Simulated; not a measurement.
# PtSeS: the effect of screening

The system is PtSeS.

```
Pt Se S
1.0
     3.68248    0.00000    0.00000
    -1.84124    3.18912    0.00000
     0.00000    0.00000    5.42638
Pt Se S
1 1 1
Direct
  0.33333 0.66667 0.00807
  0.00000 0.00000 0.76167
  0.66667 0.33333 0.23026
```

The cell comes from a database or a generator and needn't be the stable form of this composition.

Alike in all runs:

* Program: an electronic-structure code
* Task: single point
* Functional: HSE06 form with a typed share of exact exchange
* Potentials or basis: built-in PAW
* Cutoff: 420 eV (not typed: the program's choice for these potentials)
* k mesh: 4 × 4 × 3
* Occupations: fermi-dirac, width 0.05 eV
* Spin: no spin polarisation
* Screening (1/Å): 0.6
* Share of exact exchange: 0.25

**Question.** One run gave: gap on the mesh 1.13 eV; pressure -5.2 GPa; largest force 0.70 eV/Å. Which screening did it use?
A. 0.3
B. 0.1
C. 0.15
D. 0.2
E. 0.4

**Answer.** B.

| screening | gap on the mesh (eV) | pressure (GPa) | largest force (eV/Å) |
| --- | --- | --- | --- |
| 0.1 | 1.13 | -5.2 | 0.70 |
| 0.15 | 0.99 | -5.1 | 0.68 |
| 0.2 | 0.89 | -5.0 | 0.66 |
| 0.3 | 0.76 | -4.6 | 0.61 |
| 0.4 | 0.67 | -4.1 | 0.56 |
| 0.6 | 0.57 | -3.2 | 0.45 |

Caveats: all runs use coarse meshes; odd divisions of the mesh miss points on the zone boundary, where band edges often lie, so the gap on the mesh can be too wide; spin-orbit coupling is left out, which moves the levels of the heavy elements; the PAW data sets come from PBE, with cores solved anew for the run's functional, which leaves a small shift of forces and pressure; the thresholds are loose for stress.

A k mesh can miss the band edges.

Time and hardware: 6 timed runs behind this (inputs of 3 atoms) needed 11 to 19 s of wall time each (median 16 s), on one NVIDIA H100 GPU, with 2 threads of AMD EPYC 7R13 (Zen 3). The hosts were shared with other jobs. The program was a development build.
